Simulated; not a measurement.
**CrCl₂ single point**

input.yaml

```yaml
crystal:
  lattice:
    - [6.726753, 0.0, 0.0]
    - [0.0, 6.052147, 0.0]
    - [0.0, 0.0, 3.535584]
  atoms:
    - { symbol: Cr, position: [0.0, 0.0, 0.0] }
    - { symbol: Cr, position: [0.5, 0.5, 0.5] }
    - { symbol: Cl, position: [0.359, 0.27, 0.0] }
    - { symbol: Cl, position: [0.641, 0.73, 0.0] }
    - { symbol: Cl, position: [0.859, 0.23, 0.5] }
    - { symbol: Cl, position: [0.141, 0.77, 0.5] }
  symmetry: { tolerance: 0.0003 }
kpoints:
  mp_grid: { grid: [4, 4, 7], shift: [0, 0, 0] }
  band_path:
    path:
      - [0.0, 0.0, 0.0]
      - [0.0, 0.5, 0.0]
      - [0.5, 0.5, 0.0]
      - [0.5, 0.0, 0.0]
      - [0.0, 0.0, 0.0]
      - [0.0, 0.0, -0.5]
      - [0.0, 0.5, -0.5]
      - [0.5, 0.5, -0.5]
      - [0.5, 0.0, -0.5]
      - [0.0, 0.0, -0.5]
      - [0.0, 0.5, 0.0]
    npoints: 6
magnetization:
  spin_polarized: false
scf:
  occupations: { method: fermi_dirac }
  lower_state_search: "off"
  max_iter: 200
hamiltonian:
  pseudopotentials: { kind: paw }
  xc: pbe
  hubbard:
    projectors: all-electron-ortho-atomic
    sites: [{ species: Cr, l: d, u_eff: 6.77 }]
basis:
  ecutwfc: 420
  fft_grid_basis: typed
output:
  forces: true
  stress: true
  eigenvalues: true
  bader: true
  populations: true
  elf: true
  write_potential: true
  volumetric_format: npy
  dos:
    e_range: [-12, 8]
    de: 0.05
    projected: { site_lists: { Cl: [Cl], Cr: [Cr] } }
checkpoint:
  read: saved_state
```

The run starts from an earlier solution of this cell. 

Output (shortened):

```
Cr: projections on atomic orbitals take those of the free atom [Ne] 3s2 3p6 3d5 4s1, of charge +0.00 (hamiltonian.pseudopotentials.projection_atoms); the dataset's partial waves leave at most 7.0e-7 of an orbital's norm unspanned inside its sphere
Cl: projections on atomic orbitals take those of the free atom [Ne] 3s2 3p5, of charge +0.00 (hamiltonian.pseudopotentials.projection_atoms); the dataset's partial waves leave at most 2.1e-7 of an orbital's norm unspanned inside its sphere
Pseudopotentials: kind: paw
Pseudopotential: Cr, paw, valence charge 14, recommended cutoff 420 eV (normal), Cr.paw
Pseudopotential: Cl, paw, valence charge 7, recommended cutoff 420 eV (normal), Cl.paw
Functional definition: PBE
  exchange = pbe_x(kappa = kappa, mu = beta*pi^2/3)
  correlation = pbe_c(beta = beta)
Crystal: 6 atoms, lattice volume = 143.938 Å³
Basis set: ecut = 420 eV, 2793 PW (Γ), exchange–correlation on 90×90×48 points (8 copies of the dense FFT grid, shifted against one another)
Bands: 34, of which v1, the nominal top of the filled ones, is band 28 counted from 1 (27 counted from 0)
Symmetry: 8 space group operations
Space group: Pnnm (ITA 58), of the structure as read, at distance tolerance 1.6e-3 Å
k-points: 36 of 112
Initial density: read from a saved state, or passed on in memory by an earlier SCF of this step, an earlier step, the calling program or the single point that the run made first
Functional: x = pbe(κ = 0.804, μ = 0.2195), c = pbe(β = 0.0667)
SCF iter   1: F=—  Δρ=1.49e-2  dr2=2.17e-2
SCF iter   2: F=—  Δρ=7.69e-3  dr2=5.87e-3
SCF iter   3: F=—  Δρ=5.88e-4  dr2=4.56e-4
SCF iter   4: F=—  Δρ=2.38e-4  dr2=7.79e-5
SCF iter   5: F=—  Δρ=9.91e-5  dr2=7.65e-6
SCF iter   6: F=—  Δρ=5.85e-5  dr2=2.15e-6
SCF iter   7: F=—  Δρ=5.12e-5  dr2=1.58e-6
SCF iter   8: F=—  Δρ=5.04e-5  dr2=2.31e-6
SCF iter   9: F=—  Δρ=4.30e-5  dr2=8.81e-7
SCF iter  10: F=—  Δρ=4.00e-5  dr2=5.29e-7
SCF iter  11: F=—  Δρ=3.84e-5  dr2=4.62e-7
SCF iter  12: F=—  Δρ=3.69e-5  dr2=4.20e-7
SCF iter  13: F=—  Δρ=3.56e-5  dr2=4.02e-7
SCF iter  14: F=—  Δρ=4.97e-5  dr2=1.05e-6
SCF iter  15: F=—  Δρ=4.35e-5  dr2=7.11e-7
SCF iter  16: F=—  Δρ=3.58e-5  dr2=4.62e-7
SCF iter  17: F=—  Δρ=2.95e-5  dr2=6.35e-7
SCF iter  18: F=—  Δρ=1.60e-5  dr2=9.89e-8
SCF iter  19: F=—  Δρ=1.34e-5  dr2=7.74e-8
SCF iter  20: F=—  Δρ=1.85e-5  dr2=1.31e-7
SCF iter  21: F=-11068.8369 eV  Δρ=4.54e-6  dr2=9.73e-9
Free energy (F): -11068.8369 eV
Harris-Foulkes:  -11068.8369 eV  (|F-HF|=3.79e-8)
Internal energy: -11068.8369 eV  (E = F + TS)
E sigma→0 (E₀):  -11068.8369 eV
Fermi energy:    5.2655 eV
--- Per-component energies (eV) ---
  E_band       = -772.5420
  E_kinetic    = 1319.6904
  E_local      = -5560.9619  (includes V_loc(G=0)·N_el)
  E_nonlocal   = 278.4922
  E_hartree    = 2256.6218
  E_xc         = -700.2555
  E_vxc        = -833.7755  (∫ρ·V_xc dr)
  E_hubbard    = 3.3199  (on-site DFT+U / exact-exchange correction)
  E_vhub       = -23.8212  (the Hubbard potential's part of the band-sum identity)
  E_paw        = -5028.6319  (= ΣΔE_a)
  E_vpaw       = -465.4126  (= ΣTr[D̂ρ^β])
  E_aug_tail   = 0.0011  (compensation charges beyond the density's cutoff)
  E_ewald      = -3637.1128
  E_smearing   =  0.0000  (= −TS)
--- Forces (eV/Å), atoms counted from 1 ---
  atom   1  Cr     0.0000     0.0000     0.0000
  atom   2  Cr     0.0000     0.0000     0.0000
  atom   3  Cl    -0.0527     0.0660     0.0000
  atom   4  Cl     0.0527    -0.0660     0.0000
  atom   5  Cl    -0.0527    -0.0660     0.0000
  atom   6  Cl     0.0527     0.0660     0.0000
--- Stress (GPa, compression-positive) ---
       -1.9532       0.0000       0.0000
        0.0000      -1.6504       0.0000
        0.0000       0.0000       2.3017
  P = ⅓ Tr σ = -0.4340 GPa (-4.340 kbar)
--- Löwdin populations: 6 sites ---
  site symbol       q [e]
     0     Cr     12.9574
     1     Cr     12.9574
     2     Cl      7.4564
     3     Cl      7.4564
     4     Cl      7.4564
     5     Cl      7.4564
  spilling = 0.0046 (of n_electrons = 56.0000)
```

Origin: a database entry at a rescaled volume. Caveats: no spin polarisation, so a magnetic state may lie lower.

The run behind this (6 atoms in its input) took 59 s (wall time) on one thread (processor not recorded). The program was a development build.
